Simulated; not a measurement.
The system is LaMg.

```
La Mg
1.0
     3.96500    0.00000    0.00000
     0.00000    3.96500    0.00000
     0.00000    0.00000    3.96500
La Mg
1 1
Direct
  0.50000 0.50000 0.50000
  0.00000 0.00000 0.00000
```

```yaml
Program: an electronic-structure code
Task: single point
Functional: PBEsol
Potentials_or_basis: built-in PAW
Cutoff: "420 eV (not typed: the program's choice for these potentials)"
k_mesh: 7 × 7 × 7
Occupations: fermi-dirac, width 0.05 eV
Spin: no spin polarisation
```

On this cell: pressure -1.2 GPa; largest force zero by symmetry; band gap on the k mesh none (metal or under the smearing width).

The same run follows on a disturbed copy (atoms moved at random, drawn with an rms of 0.05 Å):

```
La Mg
1.0
     3.96500    0.00000    0.00000
     0.00000    3.96500    0.00000
     0.00000    0.00000    3.96500
La Mg
1 1
Cartesian
  2.0215 1.9338 2.0333
  0.0084 0.0038 0.0587
```

Q: What does the disturbed cell give?

A: The energy (extrapolated to zero smearing) moves by +2.7 meV/atom; pressure -1.2 GPa; largest force 0.174 eV/Å; band gap on the k mesh none (metal or under the smearing width).

Forces in eV/Å, atoms in the order of the input:
```
La  -0.087  0.149  0.022
Mg   0.087 -0.149 -0.022
```

Caveats: the PAW data sets come from PBE, with cores solved anew for the run's functional, which leaves a small shift of forces and pressure.

Run times: of two timed runs behind this (PBEsol single point; inputs of 2 atoms), the shorter needed 1.5 s of wall time and the longer 14 s, on 2 threads of Intel Xeon Platinum 8259CL (Skylake/Cascade Lake). Launch command: `dft run input.yaml --threads 2 --pin off --max-ram 5632MiB --backend cpu --events-out ev --progress --plain --runs-dir out`. The hosts were shared with other jobs. The program was a development build.
